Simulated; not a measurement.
The system is LuNiC2.

```
Lu Ni C
1.0
     3.44770    0.00000    0.00000
     0.00000    2.22836    2.95700
     0.00000   -2.22836    2.95700
Lu Ni C
1 1 2
Cartesian
  0.0000 0.0000 5.9035
  1.7239 0.0000 2.3000
  1.7239 -0.6870 4.1335
  1.7239 0.6870 4.1335
```

The cell is a database's computed one.

```yaml
Program: an electronic-structure code
Task: relaxation of cell and atoms
Functional: PBEsol
Dispersion: D3(BJ)
Potentials_or_basis: built-in PAW
Cutoff: "420 eV (not typed: the program's choice for these potentials)"
k_mesh: 8 × 8 × 8
Occupations: fermi-dirac, width 0.05 eV
Spin: collinear spin, ferromagnetic start
Starting_moments: "[0.0, 1.0, 0.0, 0.0] μB"
```

At the start: volume 11.36 Å³/atom.

**Question.** Where does the relaxation end?

**Answer.** It ends after 8 steps and the volume is 10.90 Å³/atom (-4.0 %); space group Amm2 (No. 38, to 0.05 Å); moment 0.00 μB per cell.

Step by step:
| step | energy change (eV) | largest force (eV/Å) | volume (Å³) |
| --- | --- | --- | --- |
| 1 | 0.0000 | 0.1540 | 45.44 |
| 2 | -0.0220 | 0.1582 | 42.81 |
| 3 | -0.0428 | 0.0693 | 43.69 |
| 4 | -0.0432 | 0.0439 | 43.65 |
| 5 | -0.0434 | 0.0043 | 43.63 |
| 6 | -0.0406 | 0.0037 | 43.63 |
| 7 | -0.0407 | 0.0014 | 43.61 |
| 8 | -0.0406 | 0.0014 | 43.61 |

Final structure:
```
CELL_PARAMETERS angstrom
3.36641 0.00000 0.00000
0.00000 2.21594 2.92281
0.00000 -2.21594 2.92281
ATOMIC_POSITIONS crystal
Lu 0.00000 0.99851 0.99851
Ni 0.50000 0.38881 0.38881
C 0.50000 0.54360 0.85409
C 0.50000 0.85409 0.54360
```

Caveat: the plane-wave basis is chosen anew once the cell has moved, so the energies of steps on either side of that aren't comparable; the PAW data sets come from PBE, with cores solved anew for the run's functional, which leaves a small shift of forces and pressure; the starting moments weren't kept.

Time and hardware: the PBEsol+D3(BJ) cell relaxation behind this (4 atoms in its input) took 3.1 min of wall time on 2 threads of Arm Neoverse V1, with a peak memory of 0.58 GiB. Launch command: `dft run input.yaml --threads 2 --pin off --max-ram 5632MiB --backend cpu --events-out ev --progress --plain --runs-dir out`. The host was shared, and the program was a development build.
